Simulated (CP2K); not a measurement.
Wanted: the native input for a CP2K 2026.2 run.

```
Task                                   : band structure
Functional                             : PBEsol
Potentials or basis                    : POTENTIAL_UZH Y GTH-PBE-q11, V GTH-PBE-q13, O GTH-PBE-q6; TZVP-MOLOPT-PBE-GTH basis
Density cutoff                         : 8163 eV
k mesh                                 : 6 × 6 × 6
Occupations                            : fermi-dirac, width 0.0259 eV
Spin                                   : collinear spin, ferromagnetic start
Starting moments                       : [0.0, 0.0, 2.0, 2.0, 0.0, 0.0, 0.0, 0.0, 0.0, 0.0, 0.0, 0.0] μB
SCF solver                             : diagonalisation with k points
Quickstep method                       : GPW
EPS_DEFAULT                            : 1.0E-9
EPS_SCF                                : 1.0E-6
MAX_SCF                                : 150
SCF_GUESS                              : ATOMIC
k points reduced by the point group    : yes
Mesh centred on Gamma                  : yes
CHOLESKY                               : OFF
EPS_EIGVAL                             : 1.0E-7
MIXING METHOD                          : PULAY_MIXING
MIXING ALPHA                           : 0.4
NBUFFER                                : 6
NGRIDS                                 : 5
Basis sets                             : Y TZVP-MOLOPT-PBE-GTH-q11, V TZVP-MOLOPT-PBE-GTH-q13, O TZVP-MOLOPT-PBE-GTH-q6
Potentials                             : Y GTH-PBE-q11 of POTENTIAL_UZH, V GTH-PBE-q13 of POTENTIAL_UZH, O GTH-PBE-q6 of POTENTIAL_UZH
MULTIPLICITY of the start              : 5
ADDED_MOS                              : [42, 46]
Points a segment of the path (NPOINTS) : 6
Bands added on the path                : 4
MPI ranks                              : 8
REL_CUTOFF (Ry)                        : 60 Ry
MIXING BETA (1/bohr)                   : 1.5 1/bohr
CUTOFF of the grids                    : 600 Ry
```

YVO4:

```
Y V O
1.0
     5.91889    0.00000    0.00000
    -2.59792    5.31828    0.00000
    -1.66049   -2.65914    5.02046
Y V O
2 2 8
Direct
  0.75000 0.25000 0.50000
  0.00000 0.00000 0.00000
  0.25000 0.75000 0.50000
  0.50000 0.50000 0.00000
  0.65000 0.84000 0.19000
  0.59000 0.90000 0.69000
  0.65000 0.46000 0.81000
  0.21000 0.90000 0.31000
  0.10000 0.79000 0.69000
  0.16000 0.35000 0.81000
  0.10000 0.41000 0.31000
  0.54000 0.35000 0.19000
```

One way to write it, as run:

yvo4_bands.inp

```
&GLOBAL
  PROJECT yvo4_bands
  RUN_TYPE ENERGY_FORCE
  PRINT_LEVEL LOW
&END GLOBAL
&FORCE_EVAL
  METHOD QS
  STRESS_TENSOR ANALYTICAL
  &DFT
    BASIS_SET_FILE_NAME BASIS_MOLOPT_UZH
    POTENTIAL_FILE_NAME POTENTIAL_UZH
    UKS T
    MULTIPLICITY 5
    &MGRID
      CUTOFF 600
      REL_CUTOFF 60
      NGRIDS 5
    &END MGRID
    &QS
      METHOD GPW
      EPS_DEFAULT 1.0E-9
    &END QS
    &KPOINTS
      SCHEME MONKHORST-PACK 6 6 6
      GAMMA_CENTERED T
      SYMMETRY T
      SYMMETRY_BACKEND SPGLIB
    &END KPOINTS
    &SCF
      SCF_GUESS ATOMIC
      EPS_SCF 1.0E-6
      MAX_SCF 150
      ADDED_MOS 42 46
      CHOLESKY OFF
      EPS_EIGVAL 1.0E-7
      &DIAGONALIZATION ON
        ALGORITHM STANDARD
      &END DIAGONALIZATION
      &MIXING ON
        METHOD PULAY_MIXING
        ALPHA 0.4
        BETA 1.5
        NBUFFER 6
      &END MIXING
      &SMEAR ON
        METHOD FERMI_DIRAC
        ELECTRONIC_TEMPERATURE [K] 300.557
      &END SMEAR
    &END SCF
    &XC
      &XC_FUNCTIONAL
        &PBE
          PARAMETRIZATION PBESOL
        &END PBE
      &END XC_FUNCTIONAL
    &END XC
    &PRINT
      &KPOINTS ON
      &END KPOINTS
      &MULLIKEN ON
      &END MULLIKEN
      &MO ON
        ENERGIES T
        OCCUPATION_NUMBERS T
        &EACH
          QS_SCF 0
        &END EACH
        ADD_LAST NUMERIC
      &END MO
      &BAND_STRUCTURE
        FILE_NAME bands.bs
        ADDED_MOS 4
        &KPOINT_SET
          UNITS B_VECTOR
          NPOINTS 6
          SPECIAL_POINT GAMMA 0.00000000 0.00000000 0.00000000
          SPECIAL_POINT X 0.00000000 0.00000000 0.50000000
          SPECIAL_POINT M -0.50000000 0.50000000 0.50000000
          SPECIAL_POINT GAMMA 0.00000000 0.00000000 0.00000000
          SPECIAL_POINT Z 0.44496578 0.44496578 -0.44496578
          SPECIAL_POINT P 0.25000000 0.25000000 0.25000000
          SPECIAL_POINT N 0.00000000 0.50000000 0.00000000
          SPECIAL_POINT Z1 -0.44496578 0.55503422 0.44496578
          SPECIAL_POINT M -0.50000000 0.50000000 0.50000000
        &END KPOINT_SET
        &KPOINT_SET
          UNITS B_VECTOR
          NPOINTS 6
          SPECIAL_POINT X 0.00000000 0.00000000 0.50000000
          SPECIAL_POINT P 0.25000000 0.25000000 0.25000000
        &END KPOINT_SET
      &END BAND_STRUCTURE
    &END PRINT
  &END DFT
  &SUBSYS
    &CELL
      A 5.9188871420 0.0000000000 0.0000000000
      B -2.5979165730 5.3182755175 0.0000000000
      C -1.6604852845 -2.6591377587 5.0204581464
      PERIODIC XYZ
    &END CELL
    &COORD
      SCALED
      Y   0.7500000000 0.2500000000 0.5000000000
      Y   0.0000000000 0.0000000000 0.0000000000
      V   0.2500000000 0.7500000000 0.5000000000
      V   0.5000000000 0.5000000000 0.0000000000
      O   0.6500000000 0.8400000000 0.1900000000
      O   0.5900000000 0.9000000000 0.6900000000
      O   0.6500000000 0.4600000000 0.8100000000
      O   0.2100000000 0.9000000000 0.3100000000
      O   0.1000000000 0.7900000000 0.6900000000
      O   0.1600000000 0.3500000000 0.8100000000
      O   0.1000000000 0.4100000000 0.3100000000
      O   0.5400000000 0.3500000000 0.1900000000
    &END COORD
    &KIND Y
      BASIS_SET TZVP-MOLOPT-PBE-GTH-q11
      POTENTIAL GTH-PBE-q11
    &END KIND
    &KIND V
      BASIS_SET TZVP-MOLOPT-PBE-GTH-q13
      POTENTIAL GTH-PBE-q13
      MAGNETIZATION 2.0
    &END KIND
    &KIND O
      BASIS_SET TZVP-MOLOPT-PBE-GTH-q6
      POTENTIAL GTH-PBE-q6
    &END KIND
    &PRINT
      &ATOMIC_COORDINATES ON
      &END ATOMIC_COORDINATES
      &CELL ON
      &END CELL
    &END PRINT
  &END SUBSYS
  &PRINT
    &FORCES ON
    &END FORCES
    &STRESS_TENSOR ON
    &END STRESS_TENSOR
  &END PRINT
&END FORCE_EVAL
```

Potentials or basis: POTENTIAL_UZH Y GTH-PBE-q11, V GTH-PBE-q13, O GTH-PBE-q6; TZVP-MOLOPT-PBE-GTH basis.

Command:

```sh
$ OMP_NUM_THREADS=1 mpirun -n 8 cp2k.psmp -i yvo4_bands.inp -o yvo4_bands.out
```

It gave:

| Item | Value |
| --- | --- |
| Pressure | 10.3 GPa |
| Largest force | 3.727 eV/Å |
| Net moment | 0.00 μB per cell |
| Absolute moment | 0.00 μB per cell |
| Mulliken charges | Y +2.00; V +1.14; O -0.79 e |

Caveat: Mulliken charges move with the basis; the potentials were made for another functional, which shifts forces and pressure; the basis of atomic orbitals isn't converged, which shifts pressures, moduli and gaps.

Run time: 97 s on 8 MPI ranks on Intel(R) Xeon(R) 6975P-C (Granite Rapids), with other jobs on the host.
